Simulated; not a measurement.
A 12-atom cell of ZrO2 started from a crystallographic database: a field-response calculation (clamped ions) in a PAW code (r2SCAN). Cell and atoms come from a relaxation with r2SCAN.

```yaml
crystal:
  lattice:
    - [5.2866274263, 0.0, 0.0]
    - [0.0, 5.0727027697, 0.0]
    - [0.0, 0.0, 5.0980498608]
  atoms:
    - { symbol: Zr, position: [0.9694349818, 0.7335276702, 0.7512065003] }
    - { symbol: Zr, position: [0.0305650182, 0.2664723298, 0.2512065003] }
    - { symbol: Zr, position: [0.4694349818, 0.2664723298, 0.7512065003] }
    - { symbol: Zr, position: [0.5305650182, 0.7335276702, 0.2512065003] }
    - { symbol: O, position: [0.6341111608, 0.9322157607, 0.8928131634] }
    - { symbol: O, position: [0.3658888392, 0.0677842393, 0.3928131634] }
    - { symbol: O, position: [0.1341111608, 0.0677842393, 0.8928131634] }
    - { symbol: O, position: [0.8658888392, 0.9322157607, 0.3928131634] }
    - { symbol: O, position: [0.7705720014, 0.4636329632, -1.96637e-05] }
    - { symbol: O, position: [0.2294279986, 0.5363670368, 0.4999803363] }
    - { symbol: O, position: [0.2705720014, 0.5363670368, -1.96637e-05] }
    - { symbol: O, position: [0.7294279986, 0.4636329632, 0.4999803363] }
kpoints:
  mp_grid: { grid: [4, 4, 4] }
hamiltonian:
  xc: r2scan
scf:
  occupations: { method: fixed }
dielectric: {}
```

In the abridged output below, numbers in square brackets stand for lines, or ends of lines, that were taken out.
```
Pseudopotential: Zr, paw, valence charge 12, recommended cutoff 500 eV (meta_gga)
Pseudopotential: O, paw, valence charge 6, recommended cutoff 500 eV (meta_gga)
Functional definition: r2SCAN
Crystal: 12 atoms, lattice volume = 136.717 Å³
[1]
Bands: 60, of which v1, the nominal top of the filled ones, is band 48 counted from 1 (47 counted from 0)
Symmetry: 4 space group operations
[2]
SCF converged after 9 iterations
Free energy (F): -21352.710015 eV
Fermi energy:    10.760730 eV
  ε∞ (high-frequency dielectric tensor):
[3]
  Born effective charges Z* (e; rows j = field, columns β = displacement):
    site 0:
         5.25658    0.03231    0.02572
        -0.35068    5.68393    0.18287
        -0.05832    0.27208    5.20020
    site 1:
         5.25658    0.03231   -0.02572
        -0.35068    5.68393   -0.18287
         0.05832   -0.27208    5.20020
    site 2:
         5.25658   -0.03231    0.02572
         0.35068    5.68393   -0.18287
        -0.05832   -0.27208    5.20020
    site 3:
         5.25658   -0.03231   -0.02572
         0.35068    5.68393    0.18287
         0.05832    0.27208    5.20020
    site 4:
        -2.53953    1.01610    0.29027
         0.79989   -3.05837    0.77364
         0.31343    0.76651   -2.59056
    site 5:
        -2.53953    1.01610   -0.29027
         0.79989   -3.05837   -0.77364
        -0.31343   -0.76651   -2.59056
    site 6:
        -2.53953   -1.01610    0.29027
        -0.79989   -3.05837   -0.77364
         0.31343   -0.76651   -2.59056
    site 7:
        -2.53953   -1.01610   -0.29027
        -0.79989   -3.05837    0.77364
        -0.31343    0.76651   -2.59056
    site 8:
        -2.71705    0.14627   -0.23919
         0.11775   -2.62557    0.31563
        -0.27524    0.24016   -2.60964
    site 9:
        -2.71705    0.14627    0.23919
         0.11775   -2.62557   -0.31563
         0.27524   -0.24016   -2.60964
    site 10:
        -2.71705   -0.14627   -0.23919
        -0.11775   -2.62557   -0.31563
        -0.27524   -0.24016   -2.60964
    site 11:
        -2.71705   -0.14627    0.23919
        -0.11775   -2.62557    0.31563
         0.27524    0.24016   -2.60964
  ε∞ is read to err by 1.8e-2, Z* by 2.1e-2 e
```

Question: What stood in the gaps? They hold ε∞ (with the ionic part, where printed), the count of irreducible k points, cutoff and plane waves at Γ.

Answer:
```
[1]
Basis set: ecut = 500 eV, 3487 PW (Γ)
[2]
k-points: 36 of 64 (irreducible under 1 space group operation, time reversal used)
[3]
        4.921686     0.000000     0.000000
        0.000000     5.226745     0.000000
        0.000000     0.000000     4.974056
```

The electronic dielectric tensor ε∞ is 4.92, 5.23 and 4.97 along x, y and z. Born charges, averaged over directions: Zr +5.38, O -2.73 to -2.65 e.

Command: `dft run input.yaml --threads 4 --pin off --max-ram 7372MiB --backend cpu --events-out ev --progress --plain --runs-dir out`. Wall time 3.6 min on 4 threads of Arm Neoverse V1, with other jobs on the host, load about 0.6 per core; peak host memory 2.6 GiB.

No spin polarisation and no zero-point or thermal motion.
